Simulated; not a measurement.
**BeH2O2: field gradients at two levels of theory**

Cell: a COD entry whose atoms were relaxed with PBE, the cell held.

```cif
data_BeH2O2
_symmetry_space_group_name_H-M 'P2_12_12_1'
_symmetry_Int_Tables_number 19
_cell_length_a 4.5328
_cell_length_b 4.6252
_cell_length_c 7.0379
_cell_angle_alpha 90.000
_cell_angle_beta 90.000
_cell_angle_gamma 90.000
loop_
_atom_site_label
_atom_site_type_symbol
_atom_site_symmetry_multiplicity
_atom_site_Wyckoff_symbol
_atom_site_fract_x
_atom_site_fract_y
_atom_site_fract_z
Be Be 4 a 0.0426 0.6922 0.6260
H5 H 4 a 0.2762 0.0901 0.5793
H9 H 4 a 0.3530 0.4107 0.7850
O13 O 4 a 0.1715 0.1142 0.0565
O17 O 4 a 0.1561 0.3937 0.7258
```

One atom of each set is listed.

First run. All values are calculated (DFT, PBE, plane waves and PAW, scalar-relativistic, 420 eV cutoff, Γ-centred 5×5×3 k-points, Fermi–Dirac smearing 0.02 eV), not measured.

```
site  V_zz (10²¹ V/m²)     η
  Be             0.064  0.79
  H5              3.38  0.05
  H9              3.32  0.05
 O13              9.94  0.54
 O17              9.85  0.50
```

Second run. The same atoms and settings, except that the gradients are read without the response of the frozen cores to their surroundings (frozen_core: stored), which the first run includes.

Task: What does the second run give?

Result: 

```
site   V_zz     η  change of V_zz
  Be  0.066  0.77            0.00
  H5   3.38  0.05            0.00
  H9   3.32  0.05            0.00
 O13  10.22  0.54           +0.28
 O17  10.12  0.50           +0.27
```

The largest change of V_zz is on O13, from 9.94 to 10.22. In per cent, |V_zz| changes by 0 on H, +3 on O (all sites that start above 0.5).

Run times: of two timed runs behind this (inputs of 20 atoms), the shorter took 13 s of wall time and the longer 45 s, on one thread of Intel Xeon Platinum 8488C (Sapphire Rapids). Launch command: `dft run input.yaml --threads 1 --pin off --max-ram 2560MiB --backend cpu --events-out ev --progress --plain --runs-dir out`. The hosts were shared, and the program was a development build.
